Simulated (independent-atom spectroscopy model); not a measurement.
TbTe₂: photoelectron survey

Material: TbTe₂, density 7.795 g/cm³ (from a DFT-relaxed cell). Peak areas are calculated for a homogeneous solid (computed cross sections, dipole angular factors, TPP-2M paths, tabulated binding energies of the elements, no chemical shifts). The TPP-2M gap parameter is set to 0, which shortens the paths if the solid is an insulator. At this photon energy non-dipole terms are ignored and TPP-2M is extrapolated. Listed are full shells bound by more than 14 eV, with kinetic energy above 150 eV and area above 1 % of the strongest (a doublet is listed only if both partners pass the cuts on binding and kinetic energy, and then whole if its stronger partner passes 1 %); Auger lines and the 2s levels of N, O and F are left out, and shallow levels are bands in real solids.

Conditions: photon energy 9251.7 eV, 54.7° between source and analyser.

Peaks as binding energy (eV) (assignment, relative intensity): 40.4 (Te 4d5/2, 1.0), 41.9 (Te 4d3/2, 0.76), 103.3 (Te 4p, 7.9), 150.5 (Tb 4d, 4.9), 169.4 (Te 4s, 4.4), 284.1 (Tb 4p3/2, 6.9), 322.4 (Tb 4p1/2, 4.1), 396.0 (Tb 4s, 4.5), 573.0 (Te 3d5/2, 6.4), 583.4 (Te 3d3/2, 4.6), 820.8 (Te 3p3/2, 24.9), 870.8 (Te 3p1/2, 14.4), 1006.0 (Te 3s, 19.0), 1241.1 (Tb 3d5/2, 13.2), 1276.9 (Tb 3d3/2, 9.8), 1611.0 (Tb 3p3/2, 28.3), 1768.0 (Tb 3p1/2, 16.4), 1968.0 (Tb 3s, 15.6), 4341.0 (Te 2p3/2, 100.0), 4612.0 (Te 2p1/2, 56.2), 4939.0 (Te 2s, 53.6), 7514.0 (Tb 2p3/2, 53.8), 8252.0 (Tb 2p1/2, 21.0), 8708.0 (Tb 2s, 8.2).
